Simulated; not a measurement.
Input and command of a calculation (plane waves; scalar-relativistic PAW potentials unless the input names others):

```yaml
crystal:
  lattice:
    - [0.0, -2.8803696425, 0.0]
    - [2.8803696425, 0.0, 0.0]
    - [-1.4401848213, 1.4401848213, 5.3965789808]
  atoms:
    - { symbol: Al, position: [0.0, 0.0, 0.0] }
    - { symbol: Pt, position: [0.6500484233, 0.6500484233, 0.3000968466] }
    - { symbol: Pt, position: [0.3499515767, 0.3499515767, 0.6999031534] }
basis:
  ecutwfc: 420
kpoints:
  mp_grid: { grid: [14, 14, 14] }
hamiltonian:
  xc: revpbe
scf:
  occupations: { method: gaussian, width: 0.1 }
output:
  forces: true
  eigenvalues: true
  stress: true
```

```bash
dft run input.yaml --threads 2 --pin off --max-ram 5120MiB --backend cpu --events-out ev --progress --plain --runs-dir out
```

Abridged log:
```
Basis set: ecut = 420 eV, 887 PW (Γ), exchange–correlation on 40×40×80 points (8 copies of the dense FFT grid, shifted against one another)
Bands: 24, of which v1, the nominal top of the filled ones, is band 20 counted from 1 (19 counted from 0)
Symmetry: 16 space group operations
k-points: 244 of 2744
SCF iter   1: F=—  HF=-25607.672673 eV  |F-HF|=—  |Δ(HF+E_count)|=         —  Δρ=4.55e-3  dr2=1.70e-2  ethr=1.77e-3  ⟨swp⟩=5.2  Hψ=23391  notcnv=0
SCF iter   2: F=—  HF=-25607.672430 eV  |F-HF|=—  |Δ(HF+E_count)|=   2.43e-4  Δρ=2.40e-3  dr2=5.54e-3  ethr=4.36e-5  ⟨swp⟩=1.8  Hψ=9046  notcnv=0  defer=1
SCF iter   3: F=—  HF=-25607.671878 eV  |F-HF|=—  |Δ(HF+E_count)|=   5.51e-4  Δρ=4.31e-4  dr2=2.40e-4  ethr=1.42e-5  ⟨swp⟩=2.0  Hψ=7950  notcnv=0  defer=1
SCF iter   4: F=—  HF=-25607.671823 eV  |F-HF|=—  |Δ(HF+E_count)|=   5.52e-5  Δρ=1.26e-4  dr2=1.04e-5  ethr=6.14e-7  ⟨swp⟩=2.1  Hψ=7943  notcnv=0  defer=1
SCF iter   5: F=—  HF=-25607.671873 eV  |F-HF|=—  |Δ(HF+E_count)|=   5.01e-5  Δρ=3.11e-5  dr2=6.19e-7  ethr=2.67e-8  ⟨swp⟩=2.3  Hψ=8112  notcnv=0  defer=1
SCF iter   6: F=-25607.671873 eV  HF=-25607.671873 eV  |F-HF|=4.49e-9  |Δ(HF+E_count)|=   1.76e-7  Δρ=6.55e-6  dr2=1.50e-8  ethr=2.56e-10  ⟨swp⟩=5.6  Hψ=23138  notcnv=0
SCF 1 converged in 6 iterations: F = -25607.671873 eV  dr2 = 1.50e-8
SCF converged after 6 iterations
Free energy (F): -25607.671873 eV
Harris-Foulkes:  -25607.671873 eV  (|F-HF|=4.49e-9)
Internal energy: -25607.667560 eV  (E = F + TS)
E sigma→0 (E₀):  -25607.669716 eV
Entropy (-TS):   -0.004313 eV (-1.438 meV/atom)
Fermi energy:    18.758816 eV
--- Forces (eV/Å), atoms counted from 1 ---
  atom   1  Al     0.00000000     0.00000000     0.00000000
  atom   2  Pt     0.00000000     0.00000000     0.01278716
  atom   3  Pt     0.00000000     0.00000000    -0.01278716
--- Stress (GPa, compression-positive) ---
        2.674469       0.000000       0.000000
        0.000000       2.674469       0.000000
        0.000000       0.000000       2.564530
  P = ⅓ Tr σ = 2.6378 GPa (26.378 kbar)
```

Apart from outputs, empty bands and the relaxation, which only the reference makes, the input differs from a reference run on usual settings in hamiltonian.xc: "pbe" → "revpbe". The reference, at the same geometry, ended its own course with pressure 0.00 GPa, largest force 0.002 eV/Å, no gap on the mesh. This run converged in 6 SCF iterations with a total energy on another zero, pressure 2.64 GPa, largest force 0.013 eV/Å, no gap on the mesh.

It took 3.1 s on 2 threads of Intel(R) Xeon(R) Platinum 8488C (Sapphire Rapids), on a shared host, peak memory 0.52 GiB.